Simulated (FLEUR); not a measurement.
# Cu3N (Pm-3m) in FLEUR: band structure with PBE

Aim: the band structure of Cu3N with PBE.

Program: FLEUR MaX-R8.1 (later development tree). These are calculated values, not measurements. Logs are shortened: lines on timing, memory, paths and dates and some standing lists are left out, and cuts for length are marked.

### 1 The crystal as given

Symmetry: Pm-3m, No. 221, cubic system. Conventional cell: a = 3.807 Å, b = 3.807 Å, c = 3.807 Å, α = 90.00°, β = 90.00°, γ = 90.00°. Cu (site symmetry 4/mmm) is surrounded by 2 N at 1.90 Å. N (site symmetry m-3m) has 6 Cu at 1.90 Å as nearest neighbours.

### 2 Band structure, PBE

inp.xml reads:

```xml
<?xml version="1.0" encoding="UTF-8" standalone="no"?>
<fleurInput fleurInputVersion="0.39">
   <comment>
      Cu3N                                                                                                
   </comment>
   <calculationSetup>
      <cutoffs Kmax="5.19" Gmax="16.1" GmaxXC="16.1" numbands="0"/>
      <scfLoop itmax="60" minDistance="0.00001" maxIterBroyd="15" imix="Anderson" alpha="0.05" precondParam="0.0" spinf="2.0" sdNocoIR="T"/>
      <coreElectrons ctail="T" frcor="F" kcrel="0" coretail_lmax="0"/>
      <xcFunctional name="pbe" relativisticCorrections="F"/>
      <magnetism jspins="1"/>
      <soc l_soc="F" theta="0.0" phi="0.0" spav="F"/>
      <expertModes spex="0" secvar="F"/>
      <geometryOptimization l_f="F" forcealpha="1.0" forcemix="BFGS" epsdisp="0.00001" epsforce="0.00001"/>
      <ldaU l_linMix="F" mixParam="0.05" spinf="1.0"/>
   </calculationSetup>
   <cell>
      <bzIntegration valenceElectrons="62.0" mode="hist" fermiSmearingEnergy="0.00183747">
         <kPointListSelection listName="default-1"/>
         <!-- k-points included here -->
         <xi:include xmlns:xi="http://www.w3.org/2001/XInclude" href="kpts.xml"> </xi:include>
      </bzIntegration>
      <!-- symmetry operations included here -->
      <xi:include xmlns:xi="http://www.w3.org/2001/XInclude" href="sym.xml"> </xi:include>
      <bulkLattice scale="1.0">
         <bravaisMatrix>
[... 32 lines left out ...]
         <lo type="SCLO" l="0" n="2" eDeriv="2"/>
         <lo type="SCLO" l="1" n="2" eDeriv="2"/>
         <lo type="SCLO" l="2" n="3" eDeriv="2"/>
      </species>
   </atomSpecies>
   <atomGroups>
      <atomGroup species="Copper (Cu)">
         <relPos label="                   1">.0000000000 .0000000000 1.000/2.000</relPos>
         <relPos label="                   2">.0000000000 1.000/2.000 .0000000000</relPos>
         <relPos label="                   3">1.000/2.000 .0000000000 .0000000000</relPos>
         <force calculate="T" relaxXYZ="TTT"/>
      </atomGroup>
      <atomGroup species="Nitrogen (N)">
         <relPos label="                   4">.0000000000 .0000000000 .0000000000</relPos>
         <force calculate="T" relaxXYZ="TTT"/>
      </atomGroup>
   </atomGroups>
   <output dos="F" band="F" slice="F">
      <checks vchk="F" cdinf="F"/>
      <bandDOS minEnergy="-.5*Htr" maxEnergy="0.5*Htr" sigma="0.015" storeEVData="T"/>
      <vacuumDOS vacdos="F" integ="F" star="F" nstars="0" locx1="0.0" locy1="0.0" locx2="0.0" locy2="0.0" nstm="0" tworkf="0.0"/>
      <unfoldingBand unfoldBand="F" supercellX="1" supercellY="1" supercellZ="1"/>
      <plotting iplot="0" polar="F">
         <plot TwoD="T" vec1="  1.0  0.0  0.0" vec2="  0.0  1.0  0.0" vec3="  0.0  0.0  1.0" zero="  0.0  0.0  0.0" file="plot"/>
      </plotting>
      <chargeDensitySlicing numkpt="0" minEigenval="0.0" maxEigenval="0.0" nnne="0" pallst="F"/>
      <specialOutput eonly="F"/>
      <moessbauerParams electricFieldGradient="T" isomerShift="T" coreHyperfine="T" valenceHyperfine="T"/>
      <magneticCircularDichroism mcd="F" energyLo="-10.0" energyUp="0.0"/>
   </output>
  <!-- We include the file relax.xml here to enable relaxations (see documentation) -->
  <xi:include xmlns:xi="http://www.w3.org/2001/XInclude" href="relax.xml"> <xi:fallback/> </xi:include>
</fleurInput>
```

crystal.txt reads:

```
Cu3N
&input cartesian=F /
3.8070000000  0.0000000000  0.0000000000
0.0000000000  3.8070000000  0.0000000000
0.0000000000  0.0000000000  3.8070000000
1.8897261246
1.0 1.0 1.0

4
29 0.0000000000  0.0000000000  0.5000000000
29 0.0000000000  0.5000000000  0.0000000000
29 0.5000000000  0.0000000000  0.0000000000
7 0.0000000000  0.0000000000  0.0000000000

&kpt div1=7 div2=7 div3=7 gamma=T /
```

inp.xml (bands) reads:

```
<?xml version="1.0" encoding="UTF-8" standalone="no"?>
<fleurInput fleurInputVersion="0.39">
   <comment>
      Cu3N                                                                                                
   </comment>
   <calculationSetup>
      <cutoffs Kmax="5.19" Gmax="16.1" GmaxXC="16.1" numbands="0"/>
      <scfLoop itmax="60" minDistance="0.00001" maxIterBroyd="15" imix="Anderson" alpha="0.05" precondParam="0.0" spinf="2.0" sdNocoIR="T"/>
      <coreElectrons ctail="T" frcor="F" kcrel="0" coretail_lmax="0"/>
      <xcFunctional name="pbe" relativisticCorrections="F"/>
      <magnetism jspins="1"/>
      <soc l_soc="F" theta="0.0" phi="0.0" spav="F"/>
      <expertModes spex="0" secvar="F"/>
      <geometryOptimization l_f="F" forcealpha="1.0" forcemix="BFGS" epsdisp="0.00001" epsforce="0.00001"/>
      <ldaU l_linMix="F" mixParam="0.05" spinf="1.0"/>
   </calculationSetup>
   <cell>
      <bzIntegration valenceElectrons="62.0" mode="hist" fermiSmearingEnergy="0.00183747">
         <kPointListSelection listName="path-1"/>
         <!-- k-points included here -->
         <xi:include xmlns:xi="http://www.w3.org/2001/XInclude" href="kpts.xml"> </xi:include>
      </bzIntegration>
      <!-- symmetry operations included here -->
      <xi:include xmlns:xi="http://www.w3.org/2001/XInclude" href="sym.xml"> </xi:include>
      <bulkLattice scale="1.0">
         <bravaisMatrix>
[... 31 lines left out ...]
         <energyParameters s="2" p="2" d="3" f="4"/>
         <lo type="SCLO" l="0" n="2" eDeriv="2"/>
         <lo type="SCLO" l="1" n="2" eDeriv="2"/>
         <lo type="SCLO" l="2" n="3" eDeriv="2"/>
      </species>
   </atomSpecies>
   <atomGroups>
      <atomGroup species="Copper (Cu)">
         <relPos label="                   1">.0000000000 .0000000000 1.000/2.000</relPos>
         <relPos label="                   2">.0000000000 1.000/2.000 .0000000000</relPos>
         <relPos label="                   3">1.000/2.000 .0000000000 .0000000000</relPos>
         <force calculate="T" relaxXYZ="TTT"/>
      </atomGroup>
      <atomGroup species="Nitrogen (N)">
         <relPos label="                   4">.0000000000 .0000000000 .0000000000</relPos>
         <force calculate="T" relaxXYZ="TTT"/>
      </atomGroup>
   </atomGroups>
   <output dos="F" band="T" slice="F">
      <checks vchk="F" cdinf="F"/>
      <bandDOS minEnergy="-.5*Htr" maxEnergy="0.5*Htr" sigma="0.015" storeEVData="T"/>
      <vacuumDOS vacdos="F" integ="F" star="F" nstars="0" locx1="0.0" locy1="0.0" locx2="0.0" locy2="0.0" nstm="0" tworkf="0.0"/>
      <unfoldingBand unfoldBand="F" supercellX="1" supercellY="1" supercellZ="1"/>
      <plotting iplot="0" polar="F">
         <plot TwoD="T" vec1="  1.0  0.0  0.0" vec2="  0.0  1.0  0.0" vec3="  0.0  0.0  1.0" zero="  0.0  0.0  0.0" file="plot"/>
      </plotting>
      <chargeDensitySlicing numkpt="0" minEigenval="0.0" maxEigenval="0.0" nnne="0" pallst="F"/>
      <specialOutput eonly="F"/>
      <moessbauerParams electricFieldGradient="T" isomerShift="T" coreHyperfine="T" valenceHyperfine="T"/>
      <magneticCircularDichroism mcd="F" energyLo="-10.0" energyUp="0.0"/>
   </output>
  <!-- We include the file relax.xml here to enable relaxations (see documentation) -->
  <xi:include xmlns:xi="http://www.w3.org/2001/XInclude" href="relax.xml"> <xi:fallback/> </xi:include>
</fleurInput>
```

Potentials or basis: all-electron, FLAPW.

The run is started by

```
> inpgen -f crystal.txt -profile fastHighL
> # inp.xml edited to the form shown
> fleur_MPI
> fleur_MPI   # second run, on inp.xml (bands)
```

The program printed:

```text
Welcome to FLEUR        (www.flapw.de)
      MaX-Release 8.1          (www.max-centre.eu)

 ========== k-point set info ==========
 Selected k-point list: default-1
 k-point list type: mesh
 7 x 7 x 7
 Number of k points: 20

 ------------Calculation Setup---------------------------
 Number of MPI-tasks      :            1
 Number of PE/node        :            1
 Number of OMP-threads    :            1
 Most efficient MPI parallelization for:
           1           2           4           5          10          20
 Additional eigenvalue parallelization possible
 Number of basis functions:         1036
 Approximate size of matrices (H+S) per k-point:         0.016 GB
 --------------------------------------------------------
 Iteration:     1   Distance:      36.46839231 me/bohr^3
 Iteration:     2   Distance:      26.77496395 me/bohr^3
 Iteration:     3   Distance:      11.06564634 me/bohr^3
 Iteration:     4   Distance:       8.86558962 me/bohr^3
 Iteration:     5   Distance:       6.89466811 me/bohr^3
 Iteration:     6   Distance:       1.06979987 me/bohr^3
 Iteration:     7   Distance:       1.30885368 me/bohr^3
 Iteration:     8   Distance:       0.15868670 me/bohr^3
 Iteration:     9   Distance:       0.08360254 me/bohr^3
 Iteration:    10   Distance:       0.05622570 me/bohr^3
 Iteration:    11   Distance:       0.01822628 me/bohr^3
 Iteration:    12   Distance:       0.00263365 me/bohr^3
 Iteration:    13   Distance:       0.00331692 me/bohr^3
 Iteration:    14   Distance:       0.00019475 me/bohr^3
 Iteration:    15   Distance:       0.00056661 me/bohr^3
 Iteration:    16   Distance:       0.00041509 me/bohr^3
 Iteration:    17   Distance:       0.00012693 me/bohr^3
 Iteration:    18   Distance:       0.00002302 me/bohr^3
 Iteration:    19   Distance:       0.00001033 me/bohr^3
 Iteration:    20   Distance:       0.00000507 me/bohr^3

 ********************************************************************
 Run finished successfully
 Stop message:
   all done
 ********************************************************************
```

Run time: 93 s. Hardware: 1 thread of AMD EPYC 9R45 (Zen 5), shared host; peak memory 0.1 GiB.

Results:

```
Free energy                                           : -136596.1353 eV
Band gap along the path                               : 0.17 eV, indirect (least direct gap 0.70 eV)
Valence electrons inside the program's atomic spheres : Cu 17.11; N 3.44 (radii Cu 1.89, N 1.44 bohr)
```

Levels at the corners of the path, in eV from the valence-band top:
| point | band 29 | band 30 | band 31 | band 32 | band 33 | band 34 |
| --- | --- | --- | --- | --- | --- | --- |
| Γ | -1.82 | -1.82 | -1.78 | 1.02 | 5.27 | 5.27 |
| X | -1.82 | -1.42 | -1.42 | 1.57 | 3.33 | 6.75 |
| M | -1.07 | -1.07 | -0.69 | 0.17 | 3.54 | 4.83 |
| Γ | -1.82 | -1.82 | -1.78 | 1.02 | 5.27 | 5.27 |
| R | 0.00 | 0.00 | 0.00 | 0.77 | 0.77 | 0.77 |
| X | -1.82 | -1.42 | -1.42 | 1.57 | 3.33 | 6.75 |
| M | -1.07 | -1.07 | -0.69 | 0.17 | 3.54 | 4.83 |
| R | 0.00 | 0.00 | 0.00 | 0.77 | 0.77 | 0.77 |

Core levels (eV from the Fermi level):
```tsv
atom	levels
1 Cu	1s1/2 -8846.6, 2s1/2 -1060.0, 2p1/2 -928.3, 2p3/2 -907.8
2 Cu	1s1/2 -8846.6, 2s1/2 -1060.0, 2p1/2 -928.3, 2p3/2 -907.8
3 Cu	1s1/2 -8846.6, 2s1/2 -1060.0, 2p1/2 -928.3, 2p3/2 -907.8
4 N	1s1/2 -377.6
```
